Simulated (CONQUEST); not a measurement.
The system is GaP.

```
Ga P
1.0
     3.85409    0.00000    0.00000
     0.00000    3.85409    0.00000
     0.00000    0.00000    5.45050
Ga P
2 2
Direct
  0.00885 0.00717 0.99145
  0.50885 0.50717 0.49145
  0.00019 0.50025 0.24738
  0.50019 0.00025 0.74738
```

The cell isn't the ideal one: atoms moved at random, drawn with an rms of 0.05 Å.

Base run:

- Program: CONQUEST 1.3
- Functional: PBE
- Potentials or basis: PseudoDojo NC PBE, SZ, linear scaling with L range 18 bohr, grid cutoff 120 Ha
- Occupations: none (density matrix without k points)
- Spin: no spin polarisation

Its results: pressure 10.8 GPa; largest force 0.780 eV/Å.

Problem. After a change of settings the same cell gave: pressure 11.9 GPa; largest force 0.785 eV/Å. Which change was it?
A. potentials or basis from PseudoDojo NC PBE, SZ, linear scaling with L range 18 bohr, grid cutoff 120 Ha to PseudoDojo NC PBE, DZP, multi-site functions of range 10 bohr, grid cutoff 120 Ha; occupations from none (density matrix without k points) to fermi-dirac, width 0.05 eV
B. potentials or basis from PseudoDojo NC PBE, SZ, linear scaling with L range 18 bohr, grid cutoff 120 Ha to PseudoDojo NC PBE, SZ, grid cutoff 120 Ha; occupations from none (density matrix without k points) to fermi-dirac, width 0.05 eV
C. potentials or basis from PseudoDojo NC PBE, SZ, linear scaling with L range 18 bohr, grid cutoff 120 Ha to PseudoDojo NC PBE, SZ, linear scaling with L range 16 bohr, grid cutoff 120 Ha
D. potentials or basis from PseudoDojo NC PBE, SZ, linear scaling with L range 18 bohr, grid cutoff 120 Ha to PseudoDojo NC PBE, SZ, linear scaling with L range 14 bohr, grid cutoff 120 Ha

Solution. C.

Caveats: the atomic basis is small; the density matrix is cut off at a finite range, which raises the energy and shifts forces and pressure; the basis of atomic orbitals isn't converged, which shifts pressures, moduli and gaps.

Time and hardware: 10 timed runs behind this (PBE single point) took 10 s to 2.6 min of wall time each (median 58 s), on one thread of Intel Xeon 6975P-C (Granite Rapids). Launch command: `Conquest`. The hosts were shared with other jobs, which can slow a run.
